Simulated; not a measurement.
ZnO (P6_3mc): gap, valleys and masses

```
CELL_PARAMETERS angstrom
3.18715 0.00000 0.00000
-1.59357 2.76015 0.00000
0.00000 0.00000 5.15241
ATOMIC_POSITIONS crystal
Zn 0.33333 0.66667 0.50028
Zn 0.66667 0.33333 0.00028
O 0.66667 0.33333 0.37873
O 0.33333 0.66667 0.87873
```

Conventional cell: a = 3.187 Å, b = 3.187 Å, c = 5.152 Å, α = 90.00°, β = 90.00°, γ = 120.00°. Zn (atom 1) is surrounded by 4 O at 1.94 to 1.95 Å. O (atom 3) is surrounded by 4 Zn at 1.94 to 1.95 Å.

Computed, not measured; unless marked otherwise by LDA, all-electron LAPW, scalar-relativistic. k mesh 8×8×4, fixed occupations, basis error target 1 meV/atom. The cell was relaxed by PAW under this functional, which moved its volume by -5 % from the database entry's.

Extrema are searched on a 12×12×6 mesh and refined by Newton steps; masses come from band slopes 0.005 Å⁻¹ away, 1/m* = (1/ħ²) d²E/dk², negative for holes (the finite step makes the lightest masses up to about 3 % heavy). k is in units of the reciprocal vectors.

Task: Where are the band edges, and is the gap direct?

Result: The valence maximum lies at Gamma (0.000, 0.000, 0.000) and the conduction minimum at Gamma (0.000, 0.000, 0.000), so the Kohn-Sham gap of 0.813 eV is direct.

Task: What are the electron masses at the edge?

Result: The principal masses are 0.149, 0.149, 0.151 mₑ. One valley has a density-of-states mass (m₁m₂m₃)^(1/3) = 0.15; the direction-averaged conductivity mass 3/Σ(1/mᵢ) is 0.15 mₑ.

Task: Several bands lie at or near the hole edge, or its surface isn't an ellipsoid. What are the masses by direction?

Result: 

```json
{"direction": "x", "branch from the edge": "1", "its level at the point (eV from the edge)": "0.000", "m*/mₑ": "-2.53"}
{"direction": "x", "branch from the edge": "2", "its level at the point (eV from the edge)": "0.000", "m*/mₑ": "-0.165"}
{"direction": "x", "branch from the edge": "3", "its level at the point (eV from the edge)": "-0.105", "m*/mₑ": "-2.53"}
{"direction": "y", "branch from the edge": "1", "its level at the point (eV from the edge)": "0.000", "m*/mₑ": "-2.53"}
{"direction": "y", "branch from the edge": "2", "its level at the point (eV from the edge)": "0.000", "m*/mₑ": "-0.165"}
{"direction": "y", "branch from the edge": "3", "its level at the point (eV from the edge)": "-0.105", "m*/mₑ": "-2.53"}
{"direction": "z", "branch from the edge": "1", "its level at the point (eV from the edge)": "0.000", "m*/mₑ": "-2.74"}
{"direction": "z", "branch from the edge": "2", "its level at the point (eV from the edge)": "0.000", "m*/mₑ": "-2.74"}
{"direction": "z", "branch from the edge": "3", "its level at the point (eV from the edge)": "-0.105", "m*/mₑ": "-0.166"}
{"direction": "x+y", "branch from the edge": "1", "its level at the point (eV from the edge)": "0.000", "m*/mₑ": "-2.53"}
{"direction": "x+y", "branch from the edge": "2", "its level at the point (eV from the edge)": "0.000", "m*/mₑ": "-0.165"}
{"direction": "x+y", "branch from the edge": "3", "its level at the point (eV from the edge)": "-0.105", "m*/mₑ": "-2.53"}
{"direction": "x+z", "branch from the edge": "1", "its level at the point (eV from the edge)": "0.000", "m*/mₑ": "-2.63"}
{"direction": "x+z", "branch from the edge": "2", "its level at the point (eV from the edge)": "0.000", "m*/mₑ": "-0.313"}
{"direction": "x+z", "branch from the edge": "3", "its level at the point (eV from the edge)": "-0.105", "m*/mₑ": "-0.31"}
{"direction": "y+z", "branch from the edge": "1", "its level at the point (eV from the edge)": "0.000", "m*/mₑ": "-2.63"}
{"direction": "y+z", "branch from the edge": "2", "its level at the point (eV from the edge)": "0.000", "m*/mₑ": "-0.313"}
{"direction": "y+z", "branch from the edge": "3", "its level at the point (eV from the edge)": "-0.105", "m*/mₑ": "-0.31"}
{"direction": "x+y+z", "branch from the edge": "1", "its level at the point (eV from the edge)": "0.000", "m*/mₑ": "-2.59"}
{"direction": "x+y+z", "branch from the edge": "2", "its level at the point (eV from the edge)": "0.000", "m*/mₑ": "-0.241"}
{"direction": "x+y+z", "branch from the edge": "3", "its level at the point (eV from the edge)": "-0.105", "m*/mₑ": "-0.437"}
```

Task: Along the Cartesian direction z the conduction slope is 0.2518 eV·Å one step out. What is it four steps out, and what does that say?

Result: 0.9888 eV·Å, 3.927 times the first; a parabola would give 4, so the band is nearly parabolic here.

Task: What gap does PAW give in the same cell?

Result: 0.800 eV, -13 meV from the LAPW value.

Task: Cells strained by ±0.5 % (all lengths, zz alone, equal engineering shears γ in yz, zx, xy; ions relaxed) give deformation potentials. How do the edge levels move, in eV per unit strain against the centre of the top valence set?

Result: 

```csv
point,k,side,bands,level (eV),d/dlnV,d/dε_zz,d/dγ,split/ε_zz,split/γ
Gamma,0.00 0.00 0.00,valence,2,0.000,0.00,0.00,0.00*,0.00,2.50
Gamma,0.00 0.00 0.00,conduction,1,0.813,-1.61,-2.94,-0.01*,–,–
A,0.00 0.00 -0.50,conduction,2,3.499,-2.40,-4.06,-0.01,0.00,0.06
M,-0.50 0.00 0.00,valence,1,-0.902,1.36,3.28,1.94,–,–
M,-0.50 0.00 0.00,conduction,1,5.894,-4.33,-4.22,2.31,–,–
M,-0.50 0.50 0.00,valence,1,-0.902,1.36,3.28,-1.92,–,–
M,-0.50 0.50 0.00,conduction,1,5.894,-4.33,-4.22,-2.32,–,–
M,0.00 -0.50 0.00,valence,1,-0.902,1.36,3.28,0.00,–,–
M,0.00 -0.50 0.00,conduction,1,5.894,-4.33,-4.22,0.00,–,–
L,-0.50 0.00 -0.50,conduction,2,5.661,-1.62,-3.92,0.29,0.00,4.16
L,-0.50 0.50 -0.50,conduction,2,5.661,-1.62,-3.92,-0.30,0.00,1.11
L,0.00 -0.50 -0.50,conduction,2,5.661,-1.62,-3.92,-0.01,0.00,3.04
```

Sets with another level within 0.15 eV are left out, since it mixes in under strain; the reference set stays in any case. Entries marked * vanish by symmetry to first order; what they show is the residue of the finite step. These cells use a basis error target of 0.5 meV/atom.

Caveats: semilocal gaps are low, and what follows the gap (onsets, screening, light masses) shifts with it; without spin-orbit coupling, bands that meet at the valence top are not the light and heavy holes of experiment; the frozen-core PAW files of the compared runs were fitted under PBE, their cores solved anew for this functional.

Timing: 10 timed runs behind this (inputs of 4 atoms) took 5 s to 10 min of wall time each (median 1.7 min), on 2 threads of Arm Neoverse N1. Of these: LDA band structure, 3.1 min. Launch command: `dft run input.yaml --threads 2 --pin off --max-ram 6144MiB --backend cpu --events-out ev --progress --plain --runs-dir out`. The hosts were shared, so the times are rough. The program was a development build.
